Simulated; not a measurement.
The system is SnS2.

```
CELL_PARAMETERS angstrom
3.67585 0.00000 0.00000
-1.83792 3.18338 0.00000
0.00000 0.00000 12.33895
ATOMIC_POSITIONS crystal
Sn 0.66667 0.33333 0.12501
Sn 0.33333 0.66667 0.62501
S 0.00000 0.00000 0.50659
S 0.00000 0.00000 0.00659
S 0.33333 0.66667 0.24340
S 0.66667 0.33333 0.74340
```

Measurements of this composition are mostly on another form, of space group No. 164.

Base run:

- Program: an electronic-structure code
- Functional: PBE0
- Potentials or basis: built-in PAW
- Cutoff: 420 eV (not typed: the program's choice for these potentials)
- k mesh: 6 × 6 × 2
- Occupations: fermi-dirac, width 0.05 eV
- Spin: no spin polarisation

Its results: band gap on the k mesh 2.94 eV, indirect (least direct gap 3.16 eV); pressure -1.1 GPa; largest force 0.267 eV/Å.

Q: The run is repeated on the same cell with these changes: functional from PBE0 to HSE06. What comes out?

A: Band gap on the k mesh 2.24 eV, indirect (least direct gap 2.47 eV); pressure -0.9 GPa; largest force 0.244 eV/Å.

Caveats: spin-orbit coupling is left out, which moves the levels of the heavy elements; this functional lacks dispersion, which binds the layers, so the pressure and a relaxed spacing across them are unreliable; the PAW data sets come from PBE, with cores solved anew for the run's functional, which leaves a small shift of forces and pressure; the thresholds are loose for stress.

Wall times with 6 atoms in the input: HSE06 band structure, 1.9 min; PBE0 band structure, 1.9 min. They ran on one NVIDIA H100 GPU, with 2 threads of AMD EPYC 7R13 (Zen 3). This isn't a like-for-like benchmark. The hosts were shared, so the times are rough. The program was a development build.
